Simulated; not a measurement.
Runs of the program on TaIn2S2. The cell holds a slab with vacuum, 5 atoms: a = 3.316 Å, b = 3.316 Å, c = 23.830 Å, α = 90.00°, β = 90.00°, γ = 120.00°.

| level | cutoff (eV) | gap on the mesh (eV) | largest force (eV/Å) | work function (eV) |
| --- | --- | --- | --- | --- |
| LDA | 420 | none | 0.46 | 3.77 |
| PBE | 420 | none | 0.44 | 3.46 |
| RPBE | 420 | none | (b) | (a) |
| r2SCAN | 500 | none | 0.38 | 3.53 |
| PBEsol | 420 | none | 0.37 | 3.57 |
| revPBE | 420 | none | 0.51 | 3.33 |
| BLYP | 420 | none | 0.69 | 3.15 |

Alike in all rows: task projected density of states; potentials or basis built-in PAW; no spin polarisation; cell the (0 0 1) slab of TaInS2, cut from the database cell, not relaxed; k mesh 9 × 9 × 1; smearing fermi-dirac 0.05 eV.

**Question.** Fill in the values left out.

**Answer.** (a) 3.32; (b) 0.54.

Caveats: the density of states is complete only up to the lowest level of the last band computed; the PAW data sets come from PBE, with cores solved anew for the run's functional, which leaves a small shift of forces and pressure (some runs).

A k mesh can miss the band edges, and the runs leave out spin-orbit coupling on In, Ta.

A gap of «none» marks a metal or a gap under the smearing width.

Time and hardware: 7 timed runs behind this (inputs of 5 atoms) took 7 to 16 s of wall time each (median 7.2 s), on 4 threads of Arm Neoverse V2. Launch command: `dft run input.yaml --threads 4 --pin off --max-ram 11264MiB --backend cpu --events-out ev --progress --plain --runs-dir out`. The hosts were shared, and the program was a development build.
